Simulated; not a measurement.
CaF$_{2}$: tetragonal deformation path

Method: DFT PBE, scalar-relativistic, plane waves, PAW. Settings: plane waves to 420 eV, k-mesh 8×8×8 (Γ-centred), Gaussian smearing 0.05 eV. No spin polarisation. Energies are free energies at this smearing, counted from the undisturbed cell; pressure is positive in compression.

Zero of the scan (relaxed at this level; this form isn't the usual structure):

```
CELL_PARAMETERS angstrom
3.74710 0.00000 0.00000
0.00000 3.74710 0.00000
0.00000 0.00000 3.01960
ATOMIC_POSITIONS crystal
Ca 0.00000 0.00000 0.50000
F 0.00000 0.50000 0.00000
F 0.50000 0.00000 0.00000
```

At fixed volume and fractional coordinates, lengths along (0.000, 0.000, 1.000) are scaled against those across it; ρ is that ratio over its starting value.

```
    ρ  ΔE (meV/atom) pressure (GPa) gap on the mesh (eV)
0.800          279.3             1.6                  4.32
0.850          146.7             1.0                  4.71
0.920           38.4             0.5                  5.08
0.960            9.1             0.2                  5.17
1.000            0.0             0.0                  5.16
1.050           13.5            -0.2                  4.97
1.100           51.8            -0.4                  4.64
1.200          193.6            -0.7                  3.73
1.300          410.4            -0.5                  2.65
```

Cost: 9 runs of about 1.1 core-minutes in all, on AMD EPYC 7571 (shared hosts).